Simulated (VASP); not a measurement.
# GeSe in VASP: further runs

The runs below take GeSe through single point, relaxation of the atoms, with PBE+D3(BJ).

Everything below comes from runs of VASP 6.6.1. Logs are shortened: lines on timing, memory, paths and dates and some standing lists are left out, and cuts for length are marked.

**1. The structure**

The cell holds a slab with vacuum, 12 atoms: a = 3.883 Å, b = 4.420 Å, c = 28.742 Å, α = 90.00°, β = 90.00°, γ = 90.00°.

**2. Single point, PBE+D3(BJ)**

Contents of INCAR:

```
  PREC = Accurate
  ENCUT = 520
  EDIFF = 1E-6
  ISMEAR = 0
  SIGMA = 0.03
  LREAL = F
  LASPH = T
  NELM = 80
  ALGO = Fast
  ISIF = 2
  LWAVE = F
  LCHARG = F
  LDIPOL = T
  IDIPOL = 3
  DIPOL = 0.5 0.5 0.500
  GGA = PE
  IVDW = 12
  NBANDS = 72
  LVHAR = T
  LVACPOTAV = T
  ICORELEVEL = 1
  KPAR = 4
```

Contents of KPOINTS:

```
Automatic mesh
0
Gamma
  7 6 1
```

Contents of POSCAR:

```
GeSe
1.0
    3.8827660000      0.0000000000      0.0000000000
    0.0000000000      4.4200470000      0.0000000000
    0.0000000000      0.0000000000     28.7422258900
Ge Se
6 6
Direct
    0.2500000000      0.1124840000      0.2609401200
    0.7500000000      0.6124840000      0.3575450300
    0.2500000000      0.3875160000      0.4516975500
    0.7500000000      0.8875160000      0.5483024500
    0.2500000000      0.1124840000      0.6424549700
    0.7500000000      0.6124840000      0.7390598800
    0.7500000000      0.5018590000      0.2692239600
    0.2500000000      0.0018590000      0.3492611900
    0.7500000000      0.9981410000      0.4599813800
    0.2500000000      0.4981410000      0.5400186200
    0.7500000000      0.5018590000      0.6507388100
    0.2500000000      0.0018590000      0.7307760400
```

Potentials or basis: VASP PAW PBE potentials, release 64 (Ge_d, Se).

Started as:

```sh
$ cat potpaw_PBE.64/Ge_d/POTCAR potpaw_PBE.64/Se/POTCAR > POTCAR
$ mpirun -np 4 vasp_std > vasp.out
```

OUTCAR:

```text
PREC = Accurate
   ENCUT = 520
   EDIFF = 1E-6
   ISMEAR = 0
   LREAL = F
   LASPH = T
   NELM = 80
   ISIF = 2
   GGA = PE
   IVDW = 12
 IVDW          = 12

 ion  position               nearest neighbor table
   1  0.250  0.112  0.261-   8 2.59   7 2.61   7 2.61
   2  0.750  0.612  0.358-   7 2.59   8 2.61   8 2.61
   3  0.250  0.388  0.452-  10 2.59   9 2.61   9 2.61
   4  0.750  0.888  0.548-   9 2.59  10 2.61  10 2.61
   5  0.250  0.112  0.642-  12 2.59  11 2.61  11 2.61
   6  0.750  0.612  0.739-  11 2.59  12 2.61  12 2.61
   7  0.750  0.502  0.269-   2 2.59   1 2.61   1 2.61
   8  0.250  0.002  0.349-   1 2.59   2 2.61   2 2.61
   9  0.750  0.998  0.460-   4 2.59   3 2.61   3 2.61
  10  0.250  0.498  0.540-   3 2.59   4 2.61   4 2.61
  11  0.750  0.502  0.651-   6 2.59   5 2.61   5 2.61
  12  0.250  0.002  0.731-   5 2.59   6 2.61   6 2.61

  LATTYP: Found a simple orthorhombic cell.
 ALAT       =     3.8827660000
 B/A-ratio  =     1.1383758383
 C/A-ratio  =     7.4025130255

  Lattice vectors:

 A1 = (   3.8827660000,   0.0000000000,   0.0000000000)
 A2 = (   0.0000000000,   4.4200470000,   0.0000000000)
 A3 = (   0.0000000000,   0.0000000000,  28.7422258900)

Analysis of symmetry for initial positions (statically):
=====================================================================
 Subroutine PRICEL returns:
 Original cell was already a primitive cell.

 Routine SETGRP: Setting up the symmetry group for a
 simple orthorhombic supercell.

 Subroutine GETGRP returns: Found  4 space group operations
 (whereof  1 operations were pure point group operations)
 out of a pool of  8 trial point group operations.

The static configuration has the point symmetry C_1 .
 The point group associated with its full space group is C_2v.

Analysis of symmetry for dynamics (positions and initial velocities):
=====================================================================
 Subroutine PRICEL returns:
 Original cell was already a primitive cell.

 Routine SETGRP: Setting up the symmetry group for a
 simple orthorhombic supercell.

 Subroutine GETGRP returns: Found  4 space group operations
 (whereof  1 operations were pure point group operations)
 out of a pool of  8 trial point group operations.

The dynamic configuration has the point symmetry C_1 .
 The point group associated with its full space group is C_2v.

 Subroutine INISYM returns: Found  4 space group operations
 (whereof  1 operations are pure point group operations),
 and found     1 'primitive' translations

----------------------------------------------------------------------------------------

                                     Primitive cell

  volume of cell :     493.2743

  direct lattice vectors                    reciprocal lattice vectors
     3.882766000  0.000000000  0.000000000     0.257548356  0.000000000  0.000000000
     0.000000000  4.420047000  0.000000000     0.000000000  0.226241938  0.000000000
     0.000000000  0.000000000 28.742225890     0.000000000  0.000000000  0.034792017

  length of vectors
     3.882766000  4.420047000 28.742225890     0.257548356  0.226241938  0.034792017

  position of ions in fractional coordinates (direct lattice)
     0.250000000  0.112484000  0.260940120
     0.750000000  0.612484000  0.357545030
     0.250000000  0.387516000  0.451697550
     0.750000000  0.887516000  0.548302450
     0.250000000  0.112484000  0.642454970
     0.750000000  0.612484000  0.739059880
     0.750000000  0.501859000  0.269223960
     0.250000000  0.001859000  0.349261190
     0.750000000  0.998141000  0.459981380
     0.250000000  0.498141000  0.540018620
     0.750000000  0.501859000  0.650738810
     0.250000000  0.001859000  0.730776040

  ion indices of the primitive-cell ions
   primitive index   ion index
                 1           1
                 2           2
                 3           3
                 4           4
                 5           5
[... 39 lines left out ...]
  0.428571  0.000000  0.000000      2.000000
  0.000000  0.166667  0.000000      2.000000
  0.142857  0.166667  0.000000      4.000000
[... 8 lines left out ...]
  0.285714  0.500000  0.000000      2.000000
  0.428571  0.500000  0.000000      2.000000
   k-points           NKPTS =     16   k-points in BZ     NKDIM =     16   number of bands    NBANDS=     72
   number of dos      NEDOS =    301   number of ions     NIONS =     12
   total plane-waves  NPLWV = 233280
   dimension x,y,z NGX =    30 NGY =   36 NGZ =  216
   dimension x,y,z NGXF=    60 NGYF=   72 NGZF=  432
   ions per type =               6   6
   NGX,Y,Z   is equivalent  to a cutoff of  12.84, 13.54, 12.49 a.u.
   NGXF,Y,Z  is equivalent  to a cutoff of  25.69, 27.08, 24.99 a.u.
 SYSTEM =  unknown system
   PREC   = accura    normal or accurate (medium, high low for compatibility)
   ISTART =      0    job   : 0-new  1-cont  2-samecut
   ICHARG =      2    charge: 1-file 2-atom 10-const
   ISPIN  =      1    spin polarized calculation?
   LNONCOLLINEAR =      F non collinear calculations
   LSORBIT =      F    spin-orbit coupling
   LASPH  =      T    aspherical Exc in radial PAW
   ENCUT  =  520.0 eV  38.22 Ry    6.18 a.u.   7.22  8.22 53.44*2*pi/ulx,y,z
   NELM   =     80;   NELMIN=  2; NELMDL= -5     # of ELM steps
   EDIFF  = 0.1E-05   stopping-criterion for ELM
   LREAL  =      F    real-space projection
   EDIFFG = 0.1E-04   stopping-criterion for IOM
   NSW    =      0    number of steps for IOM
   IBRION =     -1    ionic relax: 0-MD 1-quasi-New 2-CG
   NFREE  =      0    steps in history (QN), initial steepest desc. (CG)
   ISIF   =      2    stress and relaxation
   ISYM   =      2    0-nonsym 1-usesym 2-fastsym
   POTIM  = 0.5000    time-step for ionic-motion
   TEBEG  =    0.0;   TEEND  =   0.0 temperature during run
   PSTRESS=    0.0 pullay stress
   NELECT =     120.0000    total number of electrons
   NUPDOWN=      -1.0000    fix difference up-down
   EMIN   =  10.00;   EMAX   =-10.00  energy-range for DOS
   EFERMI =   0.00;   METHOD = LEGACY
   ISMEAR =     0;   SIGMA  =   0.03  broadening in eV -4-tet -1-fermi 0-gaus
   EFERMI_NEDOS =   21; number of points for ismear=-14 and -15
   IALGO  =     68    algorithm
   IMIX   =      4    mixing-type and parameters
     AMIX     =   0.40;   BMIX     =  1.00
     AMIX_MAG =   1.60;   BMIX_MAG =  1.00
  volume/ion in A,a.u.               =      41.11       277.40
  Fermi-wavevector in a.u.,A,eV,Ry     =   1.021972  1.931247 14.210294  1.044427
  Thomas-Fermi vector in A             =   2.155626
   LORBIT       =      0    0 simple, 1 ext, 2 COOP (PROOUT), +10 PAW based schemes
   GGA     = PE    functional components
   LHFCALC =     F    Hartree Fock is set to
   AEXX    =    0.0000 exact exchange contribution
   IVDW    =    12    specifies the selected vdW correction
   LEPSILON=     F    determine dielectric tensor
   LRPA    =     F    only Hartree local field effects (RPA)
 non-spin polarized calculation
 RMM-DIIS sequential band-by-band and
 Gauss-broadening in eV      SIGMA  =   0.03
  energy-cutoff  :      520.00
  volume of cell :      493.27
 maximum number of plane-waves:     13328
 NGX is ok and might be reduce to    30
   NGX = 15   NGY = 17   NGZ =107

 dipolmoment           0.000000      0.000000      0.000000 electrons x Angstroem

 number of electron     120.0000088 magnetization

 dipolmoment           0.000000      0.000000     -0.000000 electrons x Angstroem

 Free energy of the ion-electron system (eV)
  ---------------------------------------------------
  ext. energy  EPLUGINS =         0.00000000
  ---------------------------------------------------
  free energy    TOTEN  =       -50.64677334 eV

  energy without entropy =      -50.64677334  energy(sigma->0) =      -50.64677334

 the core state eigenenergies are
   1-  1s -10954.5849  2s  -1366.3146  2p  -1193.1887  3s   -163.2260  3p   -110.3576

   2-  1s -10954.6147  2s  -1366.3410  2p  -1193.2153  3s   -163.2605  3p   -110.3923

   3-  1s -10954.6495  2s  -1366.3756  2p  -1193.2499  3s   -163.2950  3p   -110.4268
[... 7 lines left out ...]
   7-  1s -12497.1145  2s  -1600.6187  2p  -1406.9689  3s   -207.2849  3p   -146.7556
       3d    -46.9395
   8-  1s -12497.2069  2s  -1600.7102  2p  -1407.0605  3s   -207.3793  3p   -146.8500
       3d    -47.0340
   9-  1s -12497.2178  2s  -1600.7222  2p  -1407.0723  3s   -207.3930  3p   -146.8638
       3d    -47.0480
  10-  1s -12497.2178  2s  -1600.7222  2p  -1407.0723  3s   -207.3930  3p   -146.8638
       3d    -47.0480
  11-  1s -12497.2069  2s  -1600.7102  2p  -1407.0605  3s   -207.3793  3p   -146.8500
       3d    -47.0340
  12-  1s -12497.1145  2s  -1600.6187  2p  -1406.9689  3s   -207.2849  3p   -146.7556
       3d    -46.9395

 E-fermi :   0.4831     XC(G=0):  -6.0309

 val. band max:        0.3250044180   @ k =   0.0000   0.3333   0.0000
 cond. band min:       1.3116775106   @ k =   0.0000   0.0000   0.0000
 fundamental gap:      0.9866730925
 Fermi energy:         0.4831148265

 k-point     1 :       0.0000    0.0000    0.0000
  band No.  band energies     occupation
      1     -24.1752      2.00000
      2     -24.1727      2.00000
      3     -24.1713      2.00000
      4     -24.1713      2.00000
      5     -24.1478      2.00000
      6     -24.1431      2.00000
[... 1189 lines left out ...]
     71       5.2549      0.00000
     72       5.2578      0.00000

------------------------ aborting loop because EDIFF is reached ----------------------------------------

 Edisp (eV)   -3.77323

 E8    (eV) :    -1.6541

  FORCE on cell =-STRESS in cart. coord.  units (eV):
  Direction    XX          YY          ZZ          XY          YZ          ZX
  --------------------------------------------------------------------------------------
  -------------------------------------------------------------------------------------
  Total      -0.43125    -0.38466    -1.14227     0.00000     0.00000     0.00000
  in kB      -1.40073    -1.24939    -3.71015     0.00000     0.00000     0.00000
  external pressure =       -2.12 kB  Pullay stress =        0.00 kB

 VOLUME and BASIS-vectors are now :
 -----------------------------------------------------------------------------
  energy-cutoff  :      520.00
  volume of cell :      493.27
      direct lattice vectors                 reciprocal lattice vectors
     3.882766000  0.000000000  0.000000000     0.257548356  0.000000000  0.000000000
     0.000000000  4.420047000  0.000000000     0.000000000  0.226241938  0.000000000
     0.000000000  0.000000000 28.742225890     0.000000000  0.000000000  0.034792017

 POSITION                                       TOTAL-FORCE (eV/Angst)
 -----------------------------------------------------------------------------------
      0.97069      0.49718      7.50000         0.000000     -0.048334      0.275547
      2.91207      2.70721     10.27664        -0.000000     -0.016052     -0.037033
      0.97069      1.71284     12.98279        -0.000000     -0.006793     -0.001074
      2.91207      3.92286     15.75943        -0.000000     -0.006793      0.001074
      0.97069      0.49718     18.46559        -0.000000     -0.016052      0.037033
      2.91207      2.70721     21.24223         0.000000     -0.048334     -0.275547
      2.91207      2.21824      7.73810        -0.000000      0.017329     -0.093036
      0.97069      0.00822     10.03854         0.000000      0.042890     -0.138074
      2.91207      4.41183     13.22089        -0.000000      0.010960      0.000023
      0.97069      2.20181     15.52134        -0.000000      0.010960     -0.000023
      2.91207      2.21824     18.70368         0.000000      0.042890      0.138074
      0.97069      0.00822     21.00413        -0.000000      0.017329      0.093036
 -----------------------------------------------------------------------------------
    total drift:                                0.000000     -0.003555      0.000011

  FREE ENERGIE OF THE ION-ELECTRON SYSTEM (eV)
  ---------------------------------------------------
  free  energy   TOTEN  =       -54.4199990563 eV

  energy  without entropy=      -54.4199990563  energy(sigma->0) =      -54.41999906

 vacuum level on the upper side and lower side of the slab         4.958         4.958
```

Run time: 4.9 min. Hardware: 4 MPI ranks of Intel Xeon 6975P-C (Granite Rapids), shared host; peak memory 0.76 GiB.

What came out:

```
Free energy                            : -54.4200 eV
Largest force                          : 0.280 eV/Å
Band gap on the k mesh                 : 0.99 eV, indirect (least direct gap 1.08 eV)
Dispersion energy per atom             : -0.314 eV
Ionisation potential of the upper face : 4.63 eV
```

Forces on the atoms (eV/Å):
```
Ge   0.000 -0.048  0.276
Ge   0.000 -0.016 -0.037
Ge   0.000 -0.007 -0.001
Ge   0.000 -0.007  0.001
Ge   0.000 -0.016  0.037
Ge   0.000 -0.048 -0.276
Se   0.000  0.017 -0.093
Se   0.000  0.043 -0.138
Se   0.000  0.011  0.000
Se   0.000  0.011  0.000
Se   0.000  0.043  0.138
Se   0.000  0.017  0.093
```

Core levels (eV, on the scale of the bands):
```tsv
atom	levels
1 Ge	1s -10954.6, 2s -1366.3, 2p -1193.2, 3s -163.2, 3p -110.4
2 Ge	1s -10954.6, 2s -1366.3, 2p -1193.2, 3s -163.3, 3p -110.4
3 Ge	1s -10954.6, 2s -1366.4, 2p -1193.2, 3s -163.3, 3p -110.4
4 Ge	1s -10954.6, 2s -1366.4, 2p -1193.2, 3s -163.3, 3p -110.4
5 Ge	1s -10954.6, 2s -1366.3, 2p -1193.2, 3s -163.3, 3p -110.4
6 Ge	1s -10954.6, 2s -1366.3, 2p -1193.2, 3s -163.2, 3p -110.4
```

(Continued in part 2 of 2.)
